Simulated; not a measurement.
Rb₃H₅Pt: Coordination and ²H quadrupole coupling

Cell: a computed structure from the Materials Project (it need not be an observed phase), atoms as given.

```cif
data_structure
_symmetry_space_group_name_H-M 'P 1'
_symmetry_Int_Tables_number 1
_cell_length_a 7.7341
_cell_length_b 7.7341
_cell_length_c 5.9553
_cell_angle_alpha 90.000
_cell_angle_beta 90.000
_cell_angle_gamma 90.000
_cell_volume 356.22
loop_
_atom_site_label
_atom_site_type_symbol
_atom_site_fract_x
_atom_site_fract_y
_atom_site_fract_z
_atom_site_occupancy
Rb1 Rb 0.50000 0.50000 0.00000 1
Rb2 Rb 0.00000 0.00000 0.00000 1
Rb3 Rb 0.18379 0.68379 0.50000 1
Rb4 Rb 0.81621 0.31621 0.50000 1
Rb5 Rb 0.68379 0.81621 0.50000 1
Rb6 Rb 0.31621 0.18379 0.50000 1
H7 H 0.50000 0.50000 0.50000 1
H8 H 0.00000 0.00000 0.50000 1
H9 H 0.60805 0.10805 0.80676 1
H10 H 0.39195 0.89195 0.80676 1
H11 H 0.10805 0.39195 0.80676 1
H12 H 0.89195 0.60805 0.80676 1
H13 H 0.39195 0.89195 0.19324 1
H14 H 0.60805 0.10805 0.19324 1
H15 H 0.89195 0.60805 0.19324 1
H16 H 0.10805 0.39195 0.19324 1
Pt17 Pt 0.50000 0.00000 0.00000 1
Pt18 Pt 0.00000 0.50000 0.00000 1
```

Atom numbers follow the list; atoms alike are taken as one site, whose name carries the number of the first.

Computed with an electronic-structure code: DFT, r2SCAN, plane waves and PAW, scalar-relativistic, 500 eV cutoff, Γ-centred 4×4×5 k-points, Fermi–Dirac smearing 0.05 eV.

Q(²H) = 2.858 mb.

Task: Order the H environments from the weakest to the strongest quadrupole coupling.
A. H7: 6 Rb at 2.83–2.98 Å
B. H9: 1 Pt at 1.65 Å; also 5 Rb at 2.92–3.35 Å

Result: A (0.003 MHz, η = 0.00), B (0.089 MHz, η = 0.04).

An axis of threefold or higher order runs through H7, so V_zz lies along it and η is zero. At H9 V_zz points along its bond to Pt (within 1°).

Without spin–orbit coupling the gradients at and beside Pt can be off by some per cent, at some sites by more.

Cost: the run behind this (18 atoms in its input) needed 61 s (wall time) on one thread of Intel Xeon Platinum 8375C (Ice Lake). Launch command: `dft run input.yaml --threads 1 --pin off --max-ram 2560MiB --backend cpu --events-out ev --progress --plain --runs-dir out`. The host was shared, and the program was a development build.
